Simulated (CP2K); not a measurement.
**TiRu under changes of volume**

One of the cells (14.425 Å³/atom); the others are scaled copies at fixed shape and fractional positions:

```
CELL_PARAMETERS angstrom
3.06700 0.00000 0.00000
0.00000 3.06700 0.00000
0.00000 0.00000 3.06700
ATOMIC_POSITIONS crystal
Ru 0.00000 0.00000 0.00000
Ti 0.50000 0.50000 0.50000
```

```yaml
Program: CP2K 2026.2
Functional: PBEsol
Potentials_or_basis: POTENTIAL_UZH Ru GTH-PBE-q16, Ti GTH-PBE-q12; TZVP-MOLOPT-PBE-GTH basis
Density_cutoff: 6123 eV
k_mesh: 9 × 9 × 9
Occupations: fermi-dirac, width 0.0259 eV
Spin: no spin polarisation
```

```csv
volume (Å³/atom),energy over the lowest point (meV/atom),pressure (GPa)
13.559,25.65,12.9
13.848,7.80,7.0
14.136,0.00,1.7
14.425,1.22,-3.0
14.713,?,?
15.002,27.09,-11.1
15.290,50.13,-14.5
```

**Question.** What does the run at 14.713 Å³/atom give?

**Answer.** Energy over the lowest point 10.53 meV/atom; pressure -7.3 GPa.

Worked out: A Birch-Murnaghan fit of order 3 (a polynomial in V^(-2/3)) to the other rows has its minimum at 14.24 Å³/atom with B0 = V·E''(V) = 237 GPa and B' = 4.3. It gives 10.50 meV/atom at 14.713 Å³/atom, against the run's 10.53, and -dE/dV = -7.2 GPa, against -7.3.

Energies are extrapolated to zero smearing.

Caveats: the potentials were made for another functional, which shifts forces and pressure; the basis of atomic orbitals isn't converged, which shifts pressures, moduli and gaps.

Time and hardware: 7 timed runs behind this (PBEsol single point; inputs of 2 atoms) needed 76 s to 1.7 min of wall time each (median 84 s), on one thread of Intel Xeon Platinum 8375C (Ice Lake). Launch command: `OMP_NUM_THREADS=1 cp2k.psmp -i tiru_eos.inp -o tiru_eos.out`. The hosts were shared with other jobs, which can slow a run.
